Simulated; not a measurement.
A film clamped to a substrate in CsHgF3

Method: DFT PBEsol, scalar-relativistic, plane waves, PAW. Cutoff 420 eV, Γ-centred 8×8×8 k-points, Gaussian smearing of 0.05 eV. Spin–orbit coupling is left out, which can shift energies with elements as heavy as these. No spin polarisation. Energies are free energies at this smearing, counted from the undisturbed cell; pressure is positive in compression.

The starting cell (as given, not relaxed at this level; it stands at 0.0 GPa, and it needn't be the usual structure):

```yaml
crystal:
  lattice:
    - [4.57000, 0.00000, 0.00000]
    - [0.00000, 4.57000, 0.00000]
    - [0.00000, 0.00000, 4.57000]
  atoms:
    - { symbol: Cs, position: [0.00000, 0.00000, 0.00000] }
    - { symbol: Hg, position: [0.50000, 0.50000, 0.50000] }
    - { symbol: F, position: [0.00000, 0.50000, 0.50000] }
    - { symbol: F, position: [0.50000, 0.00000, 0.50000] }
    - { symbol: F, position: [0.50000, 0.50000, 0.00000] }
```

The cell (5 atoms, V0 = 95.44 Å³) is strained by p along both x and y and by q along z, fractional coordinates fixed. τp = (1/V0) ∂E/∂p = (σxx + σyy)(1 + p)(1 + q) and τq = (1/V0) ∂E/∂q = σzz(1 + p)², with tension positive.

```
     p q  ΔE (meV/atom)  τp (GPa)  τq (GPa)
 0.000   0.000           0.00     -0.10     -0.05
-0.050   0.000          49.60    -18.28     -4.57
 0.050   0.000          32.48      9.99      3.43
 0.000  -0.050          17.28     -4.56     -6.29
 0.000   0.050          11.47      3.46      3.55
```

Q: Get the second derivatives of the energy density.

A: Central differences give A = ∂τp/∂p = 283 GPa (C11 + C22 + 2 C12), C = ∂τq/∂q = 98 GPa (C33) and the cross term B = ∂τq/∂p = 80 GPa (C13 + C23); ∂τp/∂q = 80 GPa must equal B, and any difference shows higher-order terms. Steps this large leave an error of some per cent of A or C in all of these, which can swamp a small B. The ions are clamped. In a cubic crystal C11 = C = 98, C12 = B/2 = 40 GPa and A should be 2(C11 + C12) = 277 GPa; the bulk modulus is (C11 + 2 C12)/3 = 59 GPa.

Q: A film of this crystal grows with z along the normal on a substrate that imposes p. How does its thickness respond, and what does the misfit cost?

A: Count p and q from the stress-free cell. A free surface needs τq = 0, so q = −(B/C) p = -0.81 p. The energy density left is (A − B²/C) p²/2 = M p², with the biaxial modulus M = 109 GPa; a misfit of 1 % costs 1.30 meV/atom, against 1.68 meV/atom if the thickness were held.

Symmetry holds off the tilts and polar distortions that many cubic perovskites undergo.

Time and hardware: 8 of the runs behind this (PBEsol single point; inputs of 5 atoms) took 3.8 to 9.7 s of wall time each (median 8.6 s), on one thread (processor not recorded). Launch command: `dft run input.yaml --threads 1 --pin off --max-ram 1228MiB --backend cpu --events-out ev --progress --plain --runs-dir out`. The program was a development build.
